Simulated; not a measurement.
## Charge transition levels of the Cs on the K site in KCl, term by term

Computed with an electronic-structure code, DFT PBE, scalar-relativistic, plane waves, PAW. (420 eV cutoff, 2×2×2 k-mesh, shifted by half a step, Gaussian smearing of 0.01 eV, collinear spin in charge +1, -1 alone)

Host crystal, relaxed:

```
CELL_PARAMETERS angstrom
0.00000 3.18885 3.18885
3.18885 0.00000 3.18885
3.18885 3.18885 0.00000
ATOMIC_POSITIONS crystal
K 0.00000 0.00000 0.00000
Cl 0.50000 0.50000 0.50000
```

The Cs on the K site was set at (0.000, 0.000, 0.000) of the host cell, in a supercell of 32 sites (1038 Å³), relaxed at fixed cell in each charge q. The host's Kohn–Sham gap is 5.05 eV and its static dielectric constant 5.6 (mean). For each charge: the supercell's free energy over the neutral one with q electrons exchanged at the valence band top, F(q) − F(0) + qE_v; the image-charge term; and the term that aligns the potential far from the defect with the host's.

Spin-orbit coupling is left out, which matters for the bands and energies of heavy elements.

| q | F(q) − F(0) + qE_v (eV) | image charge (eV) | alignment (eV) |
| --- | --- | --- | --- |
| +1 | -0.130 | 0.369 | 0.019 |
| 0 | 0.000 | 0.000 | 0.000 |
| -1 | 5.668 | 0.369 | -0.329 |

**Question.** Add the terms and find the levels between neighbouring charges, ε(q/q′) = [A(q′) − A(q)]/(q − q′), with and without the two corrections.

**Answer.** A(q): 0.258 eV for +1, 0.000 eV for 0, 5.708 eV for -1.
```
 level corrected (eV over E_v) uncorrected (eV)
(+1/0)                    -0.26              0.13
(0/-1)                     5.71              5.67
```

As a check, a point charge in a simple cubic cell of this volume has q²αe²/(2εL) = 0.363 q² eV (e² = 14.40 eV Å, α = 2.837, L = 10.12 Å); the shape of the real cell can change it somewhat. The term grows as q², so it pushes donor levels down and acceptor levels up. The program doubts the alignment for q = +1, -1, so levels beside it are uncertain by about that term.

**Question.** Which of these charges is lowest with the Fermi level at the valence band top, at mid-gap and at the conduction band bottom?

**Answer.** The line A(q) + qE_F that lies lowest gives the charge: 0 at E_F = 0.00 eV, 0 at E_F = 2.53 eV, 0 at E_F = 5.05 eV. (+1/0) and (0/-1) fall outside this Kohn–Sham gap, so the change of charge isn't reached within it; the real gap is usually wider and may hold a localised level, while a level that comes from a carrier in the host's bands only marks the band edge and moves with it. In charge +1, -1 the cell has partly filled levels, from a carrier spread over the host's bands, a defect level that the small cell broadens into a band, or a degenerate defect level that the symmetric start can't split, so the levels beside it are doubtful. In charge +1 the extra carrier may sit in the host's bands, sampled away from their edge; a term of -0.26 eV would put the level beside it at that edge (it also undoes corrections that don't apply to a spread carrier) and isn't included above. In charge -1 the extra carrier may sit in the host's bands, sampled away from their edge; a term of -0.65 eV would put the level beside it at that edge (it also undoes corrections that don't apply to a spread carrier) and isn't included above. Charges beyond those computed could lie lower near the band edges.

**Question.** The neutral defect forms at 0.20 eV with atoms taken from and returned to the elements. What are the formation energies at those three Fermi levels, and what share of sites would hold the defect at 1200 K with E_F at mid-gap, if the host still stood at that temperature?

**Answer.** E_f = E_f(0) + A(q) + qE_F = 0.20, 0.20, 0.20 eV. With E_f this low the dilute formula fails: it would go in as a solid solution, not as isolated defects, or these chemical potentials lie outside the host's range of stability. Both elements stand at their elemental potentials, a limit that the host or competing compounds often put out of reach. The small cell and the narrow Kohn–Sham gap leave errors of tenths of an eV or more.

Time and hardware: 7 of the runs behind this needed 4.4 to 75 s of wall time each (median 5.9 s), on 1 to 4 threads of Arm Neoverse N1 or Arm Neoverse V1 (where recorded). Among them: PBE single point, 5.5 s on 4 threads; PBE relaxation (3 runs), 43 to 75 s each on 4 threads. Launch command of the longest: `dft run input.yaml --threads 4 --pin off --max-ram 6144MiB --backend cpu --events-out ev --progress --plain --runs-dir out`. Each time covers all that its run computed. Some machines were shared, so the times are rough. The program was a development build.
